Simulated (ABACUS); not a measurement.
**In2Pt (Damiaoite) under changes of volume**

One of the cells (21.479 Å³/atom); the others are scaled copies at fixed shape and fractional positions:

```
Pt In
1.0
     0.00000    3.18200    3.18200
     3.18200    0.00000    3.18200
     3.18200    3.18200    0.00000
Pt In
1 2
Direct
  0.00000 0.00000 0.00000
  0.75000 0.75000 0.75000
  0.25000 0.25000 0.25000
```

```yaml
Program: ABACUS 3.10.1
Functional: PBE
Potentials_or_basis: PseudoDojo NC SR 0.4.1 PBE standard
Cutoff: 1143 eV
Density_cutoff: 4572 eV
Basis: plane waves
k_mesh: 7 × 7 × 7
Occupations: fermi-dirac, width 0.05 eV
Spin: no spin polarisation
```

```tsv
volume (Å³/atom)	energy over the lowest point (meV/atom)	pressure (GPa)
20.190	99.22	14.5
20.620	64.72	11.2
21.049	38.53	8.3
21.479	19.73	5.7
21.908	?	?
22.338	1.16	1.3
22.767	0.00	-0.5
```

Question: What does the run at 21.908 Å³/atom give?

Answer: Energy over the lowest point 7.52 meV/atom; pressure 3.4 GPa.

Worked out: A Birch-Murnaghan fit of order 3 (a polynomial in V^(-2/3)) to the other rows has its minimum at 22.65 Å³/atom with B0 = V·E''(V) = 94 GPa and B' = 5.1. It gives 7.52 meV/atom at 21.908 Å³/atom, against the run's 7.52, and -dE/dV = 3.4 GPa, against 3.4.

Energies are extrapolated to zero smearing.

Run times: 7 timed runs behind this (PBE equation of state; inputs of 3 atoms) took 6.7 to 9.2 s of wall time each (median 7.3 s), on 4 MPI ranks of AMD EPYC 9R45 (Zen 5). Launch command: `OMP_NUM_THREADS=1 mpirun -np 4 abacus > log`. The hosts were shared, so the times are rough.
